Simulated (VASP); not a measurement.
Here is a VASP 6.6.1 calculation.

INCAR

```
PREC = Accurate ; ENCUT = 600
EDIFF = 1E-6 ; ISMEAR = 0
SIGMA = 0.03 ; LREAL = False
LASPH = True ; NELM = 150
ALGO = Normal ; ISIF = 2
LWAVE = False ; LCHARG = False
ISPIN = 2 ; MAGMOM = 0 0 4 -4 0 0 0 0 0 0
LORBIT = 11 ; LMAXMIX = 6
LDAU = True ; LDAUTYPE = 2
LDAUL = -1 2 -1 ; LDAUU = 0 3.3 0
LDAUJ = 0 0 0 ; LDAUPRINT = 1
GGA = PE ; AMIX = 0.2
BMIX = 1E-4 ; AMIX_MAG = 0.8
BMIX_MAG = 1E-4 ; KPAR = 4
```

KPOINTS

```
regular mesh
0
Gamma
  6 6 6
```

POSCAR

```
LaCoO3
1.0
    2.7106652700      1.5650033200      4.3284811400
   -2.7106652700      1.5650033200      4.3284811400
    0.0000000000     -3.1300066400      4.3284811400
La Co O
2 2 6
Direct
    0.2500000000      0.2500000000      0.2500000000
    0.7500000000      0.7500000000      0.7500000000
    0.0000000000      0.0000000000      0.0000000000
    0.5000000000      0.5000000000      0.5000000000
    0.1978500000      0.3021500000      0.7500000000
    0.7500000000      0.1978500000      0.3021500000
    0.3021500000      0.7500000000      0.1978500000
    0.8021500000      0.6978500000      0.2500000000
    0.2500000000      0.8021500000      0.6978500000
    0.6978500000      0.2500000000      0.8021500000
```

Potentials or basis: VASP PAW PBE potentials, release 64 (La, Co, O).

Command:

```bash
$ cat potpaw_PBE.64/La/POTCAR potpaw_PBE.64/Co/POTCAR potpaw_PBE.64/O/POTCAR > POTCAR
$ mpirun -np 4 vasp_std > vasp.out
```

Task: Predict the site moments.

Result: La +0.00; Co +2.88, -2.88; O +0.00 μB.

Task: What does it give for the pressure?

Result: 15.0 GPa.

Stress tensor (GPa, compression positive):
```
16.30  0.00  0.00
 0.00 16.30  0.00
 0.00  0.00 12.46
```

 The state reached can hang on the start; a lower one may exist.

The PBE+U single point behind this (10 atoms in its input) took 4.4 min on 4 MPI ranks of Intel Xeon Platinum 8488C (Sapphire Rapids). The host was shared, so the time is rough.
